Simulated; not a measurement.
**CrPdO2: computed properties**

Computed with an electronic-structure code, DFT PBE+U, scalar-relativistic, plane waves, PAW.

Cutoff 420 eV; k points 18×18×18 on the computed 4-atom cell (Γ-centred); Gaussian smearing, width 0.10 eV; U_eff Cr 3.70 eV on the d shells (Löwdin-orthogonalised atomic orbitals); collinear spin from starting moments 2.75 0 0 0 μB.

The structure is relaxed at this level of theory with its symmetry kept. Whether it is the stable form of this composition wasn't checked.

```cif
data_structure
_symmetry_space_group_name_H-M 'P 1'
_symmetry_Int_Tables_number 1
_cell_length_a 6.2811
_cell_length_b 6.2811
_cell_length_c 6.2811
_cell_angle_alpha 27.610
_cell_angle_beta 27.610
_cell_angle_gamma 27.610
_cell_volume 46.99
loop_
_atom_site_label
_atom_site_type_symbol
_atom_site_fract_x
_atom_site_fract_y
_atom_site_fract_z
_atom_site_occupancy
Cr1 Cr 0.50000 0.50000 0.50000 1
Pd1 Pd 0.00000 0.00000 0.00000 1
O1 O 0.88874 0.88874 0.88874 1
O2 O 0.11126 0.11126 0.11126 1
```

| Quantity | Value |
| --- | --- |
| Space group | R-3m (No. 166) |
| Volume per atom | 11.75 Å³ |
| Kohn–Sham band gap | none (metal) |
| Density of states at the Fermi level | 0.55 states/eV per cell |
| Löwdin character within 0.5 eV of the Fermi level | Pd 4d 64 %, O 2p 17 %, unprojected 11 % |
| Bader charges (e) | Cr (1 in the cell) 1.81, Pd (1 in the cell) 0.44, O (2 in the cell) -1.12 |
| Total moment | 2.98 μB per cell |
| Site moments (μB; atoms counted from 1 over the whole cell) | Cr (atom 1) 2.50, O (atom 3) -0.04, O (atom 4) -0.04 |

The state reached may not be the lowest one. The cell holds one magnetic atom, so it can only be ferromagnetic; an antiferromagnetic order may lie lower.

Only this magnetic start was tried.

Cost: 1 run of about 5.2 core-minutes, on Arm Neoverse V1 (shared hosts).